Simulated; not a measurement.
## AlP films: biaxial stress and wafer bow

Plane-wave DFT, PBE, scalar-relativistic PAW potentials, cutoff 420 eV, no spin-orbit coupling; no spin polarisation. AlP in space group P6_3mc, the wurtzite form, not the usual zinc blende, strained equally along a and b of the conventional cell, with c and the atoms relaxed within the symmetry (a film with c along the normal). Stress is the in-plane mean, tension positive.

| strain (%) | stress (GPa) | E − E(0) (meV/atom) |
| --- | --- | --- |
| -4.5 | -9.43 | 52.5 |
| -3.0 | -6.05 | 22.9 |
| -1.5 | -2.92 | 5.6 |
| +0.0 | -0.02 | 0.0 |
| +1.5 | 2.64 | 5.3 |
| +3.0 | ? | 20.6 |
| +4.5 | 7.18 | 45.1 |

Question: Fit the stress, get the biaxial modulus and predict the missing row.

Answer: A parabola through the given rows is σ = -0.02 + 1.846 ε -0.0547 ε² GPa (ε in %), so M = dσ/dε = 185 GPa at zero. It predicts 5.03 GPa at +3.0 %; the run gave 5.05 GPa. The miss is 0.02 GPa, so the fit holds. The negative square term means that the film is stiffer in compression than in tension. The energies check it: E/V = Mε² at small strain, and a cubic fit with V = 20.88 Å³/atom gives M = 185 GPa, in agreement.

Question: How much does a 50 nm film at -0.3 % strain bow a 300 mm Si(001) wafer 775 μm thick?

Answer: The fit, without its small constant, gives σ = -0.56 GPa. Stoney's formula, κ = 6σt_f/(M_s t_s²) with M_s = 180.5 GPa for Si(001) (literature), gives |κ| = 1.55×10⁻³ m⁻¹ and a bow κr²/2 = 17.4 μm at r = 150 mm, with the film side convex (compression pushes the centre up). This assumes a single-crystal or fully textured, unrelaxed film at 0 K.

Cost: about 3.4 core-minutes for the runs cited, on Intel Xeon Platinum 8259CL (Skylake/Cascade Lake) (shared hosts).